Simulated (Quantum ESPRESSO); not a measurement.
TiPd:

```
Pd Ti
1.0
     3.18000    0.00000    0.00000
     0.00000    3.18000    0.00000
     0.00000    0.00000    3.18000
Pd Ti
1 1
Direct
  0.00000 0.00000 0.00000
  0.50000 0.50000 0.50000
```

Below is the output of Quantum ESPRESSO 7.5 for this cell. Logs are shortened: lines on timing, memory, paths and dates and some standing lists are left out, and cuts for length are marked.

```text
This program is part of the open-source Quantum ESPRESSO suite
     for quantum simulation of materials; please cite
[... 9 lines left out ...]
     --------------------
     sticks:   dense  smooth     PW     G-vecs:    dense   smooth      PW
     Sum        1265     681    221                33833    13613    2373

     Using Slab Decomposition

     bravais-lattice index     =            0
     lattice parameter (alat)  =       6.0093  a.u.
     unit-cell volume          =     217.0091 (a.u.)^3
     number of atoms/cell      =            2
     number of atomic types    =            2
     number of electrons       =        30.00
     number of Kohn-Sham states=           22
     kinetic-energy cutoff     =      60.0000  Ry
     charge density cutoff     =     440.0000  Ry
     scf convergence threshold =      4.0E-10
     mixing beta               =       0.5000
     number of iterations used =            8  plain     mixing
     Exchange-correlation=  SLA  PW   PBX  PBC
                           (   1   4   3   4   0   0   0)

     celldm(1)=   6.009329  celldm(2)=   0.000000  celldm(3)=   0.000000
     celldm(4)=   0.000000  celldm(5)=   0.000000  celldm(6)=   0.000000

     crystal axes: (cart. coord. in units of alat)
               a(1) = (   1.000000   0.000000   0.000000 )
               a(2) = (   0.000000   1.000000   0.000000 )
               a(3) = (   0.000000   0.000000   1.000000 )

     reciprocal axes: (cart. coord. in units 2 pi/alat)
               b(1) = (  1.000000  0.000000  0.000000 )
               b(2) = (  0.000000  1.000000  0.000000 )
               b(3) = (  0.000000  0.000000  1.000000 )

     PseudoPot. # 1 for Pd read from file:
     Pd_ONCV_PBE-1.0.oncvpsp.upf
     Pseudo is Norm-conserving, Zval = 18.0
     Generated using ONCVPSP code by D. R. Hamann
     Using radial grid of 1410 points,  6 beta functions with:
                l(1) =   0
                l(2) =   0
                l(3) =   1
                l(4) =   1
[... 28 lines left out ...]

     number of k points=    35  Fermi-Dirac smearing, width (Ry)=  0.0037
                       cart. coord. in units 2pi/alat
        k(    1) = (   0.0000000   0.0000000   0.0000000), wk =   0.0039062
        k(    2) = (   0.0000000   0.0000000   0.1250000), wk =   0.0234375
        k(    3) = (   0.0000000   0.0000000   0.2500000), wk =   0.0234375
        k(    4) = (   0.0000000   0.0000000   0.3750000), wk =   0.0234375
        k(    5) = (   0.0000000   0.0000000  -0.5000000), wk =   0.0117188
        k(    6) = (   0.0000000   0.1250000   0.1250000), wk =   0.0468750
[... 27 lines left out ...]
        k(   34) = (   0.3750000  -0.5000000  -0.5000000), wk =   0.0234375
        k(   35) = (  -0.5000000  -0.5000000  -0.5000000), wk =   0.0039062

     Dense  grid:    33833 G-vectors     FFT dimensions: (  45,  45,  45)

     Smooth grid:    13613 G-vectors     FFT dimensions: (  30,  30,  30)

     Check: negative core charge=   -0.000004

     Initial potential from superposition of free atoms

     starting charge      28.9996, renormalised to      30.0000

     negative rho (up, down):  1.880E-03 0.000E+00
     Starting wfcs are   20 randomized atomic wfcs +    2 random wfcs

     Self-consistent Calculation

     iteration #  1     ecut=    60.00 Ry     beta= 0.50
     Davidson diagonalization with overlap
     ethr =  1.00E-02,  avg # of iterations =  3.1

     negative rho (up, down):  1.250E-04 0.000E+00
[... 139 lines left out ...]
     iteration # 17     ecut=    60.00 Ry     beta= 0.50
     Davidson diagonalization with overlap
     ethr =  1.24E-11,  avg # of iterations =  1.6

     negative rho (up, down):  1.086E-03 0.000E+00

     End of self-consistent calculation

          k = 0.0000 0.0000 0.0000 (  1743 PWs)   bands (ev):

   -68.0666 -40.4522 -33.7566 -33.7566 -33.7566 -16.6070 -16.6070 -16.6070
     9.8096  12.0097  12.0097  14.0876  14.0876  14.0876  17.5317  17.5317
    19.1872  19.1872  19.1872  25.0750  25.0750  25.0750
[... 195 lines left out ...]
   -68.0601 -40.4140 -33.7919 -33.7919 -33.7850 -16.7338 -16.7338 -16.7114
    12.6108  12.8048  12.8048  14.2526  15.1991  15.6103  15.6103  16.0141
    19.1045  19.3828  23.5105  23.5105  23.8957  25.0321

          k =-0.5000-0.5000-0.5000 (  1736 PWs)   bands (ev):

   -68.0598 -40.4121 -33.7912 -33.7912 -33.7912 -16.7330 -16.7330 -16.7330
    12.7470  12.7470  12.7470  15.2056  15.2056  15.4255  15.4255  15.4255
    19.3914  19.3914  23.8811  25.2448  25.2448  25.2448

     the Fermi energy is    17.0636 ev

!    total energy              =    -372.52621622 Ry
     estimated scf accuracy    <          1.6E-11 Ry
     smearing contrib. (-TS)   =      -0.00216031 Ry
     internal energy E=F+TS    =    -372.52405591 Ry

     The total energy is F=E-TS. E is the sum of the following terms:
     one-electron contribution =    -130.12716856 Ry
     hartree contribution      =      79.03298344 Ry
     xc contribution           =     -42.81448158 Ry
     ewald contribution        =    -278.61538920 Ry

     convergence has been achieved in  17 iterations

     negative rho (up, down):  1.086E-03 0.000E+00

     Forces acting on atoms (cartesian axes, Ry/au):

     atom    1 type  1   force =     0.00000000    0.00000000    0.00000000
     atom    2 type  2   force =     0.00000000    0.00000000    0.00000000

     Total force =     0.000000     Total SCF correction =     0.000000

     Computing stress (Cartesian axis) and pressure

     negative rho (up, down):  1.086E-03 0.000E+00
          total   stress  (Ry/bohr**3)                   (kbar)     P=       -6.16
  -0.00004186   0.00000000   0.00000000           -6.16        0.00        0.00
   0.00000000  -0.00004186   0.00000000            0.00       -6.16        0.00
   0.00000000   0.00000000  -0.00004186            0.00        0.00       -6.16

=------------------------------------------------------------------------------=
   JOB DONE.
=------------------------------------------------------------------------------=
```

Q: Write the input and the command behind it.

A: Single point with PBE, no spin polarisation. The files as run (others can give the same):

pw.in
```
&CONTROL
  calculation = 'scf'
  prefix = 'pwscf'
  outdir = './tmp'
  pseudo_dir = './pseudo'
  tprnfor = .true.
  tstress = .true.
  disk_io = 'nowf'
/
&SYSTEM
  ibrav = 0
  nat = 2
  ntyp = 2
  ecutwfc = 60
  ecutrho = 440
  nbnd = 22
  occupations = 'smearing'
  smearing = 'fd'
  degauss = 0.00367493
/
&ELECTRONS
  conv_thr = 4d-10
  electron_maxstep = 120
  mixing_beta = 0.5
/
ATOMIC_SPECIES
Pd   106.4200 Pd_ONCV_PBE-1.0.oncvpsp.upf
Ti    47.8670 ti_pbe_v1.4.uspp.F.UPF
CELL_PARAMETERS angstrom
   3.1800000000    0.0000000000    0.0000000000
   0.0000000000    3.1800000000    0.0000000000
   0.0000000000    0.0000000000    3.1800000000
ATOMIC_POSITIONS crystal
Pd     0.0000000000    0.0000000000    0.0000000000
Ti     0.5000000000    0.5000000000    0.5000000000
K_POINTS automatic
8 8 8 0 0 0
```

Potentials or basis: SSSP 1.3 efficiency PBE.
Command:
```bash
$ OMP_NUM_THREADS=1 pw.x -in pw.in > pw.out
```

Timing: the PBE single point behind this (2 atoms in its input) took 30 s of wall time on one thread of Arm Neoverse V1. The host was shared, so the time is rough.
